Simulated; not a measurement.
## TlSn: one atom moved over a plane

These are results of DFT PBEsol, scalar-relativistic, plane waves, PAW, not measurements. The runs took a 420 eV cutoff, a Γ-centred 14×14×12 mesh and Gaussian smearing (0.15 eV). Spin–orbit coupling is left out, which can shift energies with elements as heavy as these. No spin polarisation. Energies are free energies at this smearing, counted from the undisturbed cell; pressure is positive in compression.

The starting cell (as given, not relaxed at this level; it stands at -1.7 GPa, and it needn't be the usual structure):

```xyz
2
Lattice="3.6147 0.0000 0.0000 0.0000 3.6147 0.0000 0.0000 0.0000 4.3750" Properties=species:S:1:pos:R:3 pbc="T T T"
Tl    0.0000    0.0000    0.0000
Sn    1.8074    1.8074    2.1875
```

Atom 2 (Sn) is moved by p along (0.707, 0.707, 0.000) and q along (0.000, 0.000, 1.000) (Å), all else fixed. Points are written (p, q).

Energy above the undisturbed cell in eV/cell (a dash: not computed):

```csv
p \ q,-0.600,-0.300,0.000,0.300,0.600
-0.600,1.03,0.41,0.21,0.41,1.03
-0.300,0.54,0.17,0.05,0.17,0.54
0.000,0.41,0.10,0.00,0.10,0.41
0.300,0.54,0.17,0.05,0.17,0.54
0.600,1.03,0.41,0.21,0.41,1.03
```

Pressure in GPa:

```csv
p \ q,-0.600,-0.300,0.000,0.300,0.600
-0.600,7.6,2.3,0.5,2.3,7.6
-0.300,3.7,0.0,-1.2,0.0,3.7
0.000,2.7,-0.6,-1.7,-0.6,2.7
0.300,3.7,0.0,-1.2,0.0,3.7
0.600,7.6,2.3,0.5,2.3,7.6
```

Cost: 9 of the runs behind this (PBEsol single point; inputs of 2 atoms) took 13 to 83 s of wall time each (median 39 s), on one thread of Arm Neoverse V1. Launch command: `dft run input.yaml --threads 1 --pin off --max-ram 2560MiB --backend cpu --events-out ev --progress --plain --runs-dir out`. The hosts were shared with other jobs. The program was a development build.
